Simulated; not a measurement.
Calculated with an electronic-structure code: YSi₂Ru₂, settings compared

input.yaml:

```yaml
crystal:
  lattice:
    - [0.0, 4.16591, 0.0]
    - [4.16591, 0.0, 0.0]
    - [2.082955, 2.082955, -4.780266]
  atoms:
    - { symbol: "Y", position: [0.0, 0.0, 0.0] }
    - { symbol: Ru, position: [0.75, 0.25, 0.5] }
    - { symbol: Ru, position: [0.25, 0.75, 0.5] }
    - { symbol: Si, position: [0.375, 0.375, 0.25] }
    - { symbol: Si, position: [0.625, 0.625, 0.75] }
  symmetry: { tolerance: 0.0003 }
kpoints:
  mp_grid: { grid: [5, 5, 5], shift: [0, 0, 0] }
magnetization:
  spin_polarized: false
scf:
  occupations: { method: fermi_dirac }
hamiltonian:
  pseudopotentials: { kind: paw }
  xc: pbe
basis:
  ecutwfc: 420
output:
  forces: true
  stress: true
  eigenvalues: true
relax:
  max_steps: 40
  cell: {}
```

Launch command:

```bash
dft run input.yaml --threads 1 --pin off --max-ram 2560MiB --backend cpu --events-out ev --progress --plain --runs-dir out
```

Origin of the cell: a database entry, scaled a little.

The smearing width isn't typed, so it takes its default of 0.1 eV.

Output of this run (shortened):

```
Pseudopotentials: kind: paw
Pseudopotential: Y, paw, valence charge 11, recommended cutoff 420 eV (normal), Y.paw
Pseudopotential: Ru, paw, valence charge 16, recommended cutoff 420 eV (normal), Ru.paw
Pseudopotential: Si, paw, valence charge 4, recommended cutoff 420 eV (normal), Si.paw
Functional definition: PBE
  exchange = pbe_x(kappa = kappa, mu = beta*pi^2/3)
  correlation = pbe_c(beta = beta)
Crystal: 5 atoms, lattice volume = 82.961 Å³
Basis set: ecut = 420 eV, 1635 PW (Γ), exchange–correlation on 60×60×80 points (8 copies of the dense FFT grid, shifted against one another)
Bands: 31, of which v1, the nominal top of the filled ones, is band 26 counted from 1 (25 counted from 0)
Symmetry: 16 space group operations
Space group: I4/mmm (ITA 139), of the structure as read, at distance tolerance 1.3e-3 Å
[… 7 lines left out …]
Initial density: superposition of atomic densities (neutral atoms: chi_scale 0, normalization atom), corrected by the library's trained network
Functional: x = pbe(κ = 0.804, μ = 0.219515), c = pbe(β = 0.066725)
SCF iter   1: F=—  HF=-16882.166602 eV  Δρ=3.31e-3  dr2=4.48e-3
SCF iter   2: F=—  HF=-16882.166653 eV  Δρ=1.55e-3  dr2=1.25e-3
SCF iter   3: F=—  HF=-16882.166370 eV  Δρ=2.77e-4  dr2=4.26e-5
SCF iter   4: F=—  HF=-16882.166353 eV  Δρ=6.81e-5  dr2=5.60e-6
SCF iter   5: F=—  HF=-16882.166352 eV  Δρ=1.65e-5  dr2=2.23e-7
SCF iter   6: F=-16882.166352 eV  HF=-16882.166352 eV  Δρ=4.26e-6  dr2=1.30e-8
relax step   1: F+E_penalty+E_count = -16882.166352 eV  Δ(F+E_penalty+E_count) = +0.000e0 eV  max|allowed force component| = 1.004e0 eV/Å  Δτ_max = 0.0000 Å  P = -0.217 GPa  Ω = 82.961 Å³  (6 […]
relax step   2: F+E_penalty+E_count = -16882.212076 eV  Δ(F+E_penalty+E_count) = -4.572e-2 eV  max|allowed force component| = 4.134e-1 eV/Å  Δτ_max = 0.0340 Å  P = -0.198 GPa  Ω = 83.347 Å³ […]
relax step   3: F+E_penalty+E_count = -16882.223030 eV  Δ(F+E_penalty+E_count) = -1.095e-2 eV  max|allowed force component| = 4.578e-2 eV/Å  Δτ_max = 0.0206 Å  P = +0.340 GPa  Ω = 83.431 Å³ […]
relax step   4: F+E_penalty+E_count = -16882.223310 eV  Δ(F+E_penalty+E_count) = -2.799e-4 eV  max|allowed force component| = 6.455e-3 eV/Å  Δτ_max = 0.0053 Å  P = -0.248 GPa  Ω = 83.792 Å³ […]
relax step   5: F+E_penalty+E_count = -16882.223445 eV  Δ(F+E_penalty+E_count) = -1.348e-4 eV  max|allowed force component| = 6.093e-4 eV/Å  Δτ_max = 0.0005 Å  P = +0.003 GPa  Ω = 83.663 Å³ […]
relax step   6: F+E_penalty+E_count = -16882.223625 eV  Δ(F+E_penalty+E_count) = -1.803e-4 eV  max|allowed force component| = 5.437e-4 eV/Å  Δτ_max = 0.0000 Å  P = +0.003 GPa  Ω = 83.663 Å³  stress off target by 3.01e-3 GPa […]
SCF 6 converged in 8 iterations: F = -16882.223625 eV  dr2 = 1.91e-16
basis re-selected at this cell: Δ(F+E_penalty+E_count) = -1.803e-4 eV, ΔP = -0.000 GPa vs the last step (what re-selecting the basis moved, of the pressure what is left beyond the Pulay corre […]
SCF converged after 8 iterations
Free energy (F): -16882.223625 eV
Harris-Foulkes:  -16882.223625 eV  (|F-HF|=3.64e-12)
Internal energy: -16882.143752 eV  (E = F + TS)
E sigma→0 (E₀):  -16882.183688 eV
Entropy (-TS):   -0.079873 eV (-15.975 meV/atom)
Fermi energy:    14.475140 eV
--- Per-component energies (eV) ---
  E_band       = -363.014766
  E_kinetic    = 1424.834228
  E_local      = -4629.969708  (includes V_loc(G=0)·N_el)
  E_nonlocal   = 788.195746
  E_hartree    = 1667.227482
  E_xc         = -669.535079
  E_vxc        = -777.305583  (∫ρ·V_xc dr)
  E_paw        = -10773.485050  (= ΣΔE_a)
  E_vpaw       = -503.224095  (= ΣTr[D̂ρ^β])
  E_aug_tail   = -0.000318  (compensation charges beyond the density's cutoff)
  E_ewald      = -4689.411053
  E_smearing   = -0.079873  (= −TS)
  Σ components = -16882.223625   (vs F -16882.223625, Δ=0.00e0)
--- Forces (eV/Å), atoms counted from 1 ---
  atom   1  Y     -0.000000     0.000000     0.000000
  atom   2  Ru     0.000000     0.000000    -0.000000
  atom   3  Ru     0.000000     0.000000     0.000000
  atom   4  Si     0.000000     0.000000     0.000544
  atom   5  Si    -0.000000     0.000000    -0.000544
  max |Σ_I F_I| component: 1.73e-18 eV/Å
--- Stress (GPa, compression-positive) ---
        0.002739      -0.000000       0.000000
       -0.000000       0.002739       0.000000
        0.000000       0.000000       0.003011
  P = ⅓ Tr σ = 0.0028 GPa (0.028 kbar)
--- Relaxed structure (5 steps of the walk, 5 accepted, 1 SCFs on fresh bases) ---
  F+E_penalty+E_count = -16882.223625 eV   max|allowed force component| = 5.437e-4 eV/Å   (the final SCF, on the basis selected at the relaxed cell)
  cell:  # Å, volume = 83.6631 Å³
    - [0.0, 4.172568, 0.0]
    - [4.172568, 0.0, 0.0]
    - [2.086284, 2.086284, -4.805375]
  atoms:
    - { symbol: Y, position: [0.0, 0.0, 0.0] }
    - { symbol: Ru, position: [0.75, 0.250000, 0.500000] }
    - { symbol: Ru, position: [0.250000, 0.75, 0.500000] }
    - { symbol: Si, position: [0.368789, 0.368789, 0.262421] }
    - { symbol: Si, position: [0.631211, 0.631211, 0.737579] }
```

The same input was run again with these changes:

1. `basis.ecutrho_ratio` default → 4
2. `hamiltonian.xc` pbe → r2scan
3. `basis.ecutwfc` 420 → "400 eV"
4. `kpoints.mp_grid.grid` [5, 5, 5] → [8, 8, 8]; `crystal.symmetry` { tolerance: 0.0003 } → { detect: false }; `scf.occupations.method` fermi_dirac → tetrahedron

```
 run        end  SCF iterations  volume (Å³/atom)  max force component (eV/Å)  moment (μB)  ΔE(σ→0) (meV/atom)
base  converged              38             16.73                       0.001            –                   0
   1  converged              38             16.73                       0.001            –                0.00
   2  converged              35             16.54                       0.000            –                   –
   3  converged              38             16.73                       0.001            –                0.32
   4  converged              66             16.75                       0.000            –                2.80
```

Energies are compared only where functional, datasets, charge and starting cell are the same.

Caveats of the base run: no moments, though an odd count or open d shells may carry them; the k mesh is coarse if the cell is a metal; the relaxation held the start's symmetry, so the end may be a saddle point.

Run 2: the cutoff lies below the datasets' advice.
Run 3: the cutoff lies below the datasets' advice.
Run 4: forces and stress under tetrahedra may miss the slope of the energy; the displaced walk ended near the symmetry of the start; the program displaced the start to leave a saddle point.

The base run took 35 s on 1 thread of Arm Neoverse N1, with other jobs on the host, peak memory 0.4 GiB, from the program's own first density.
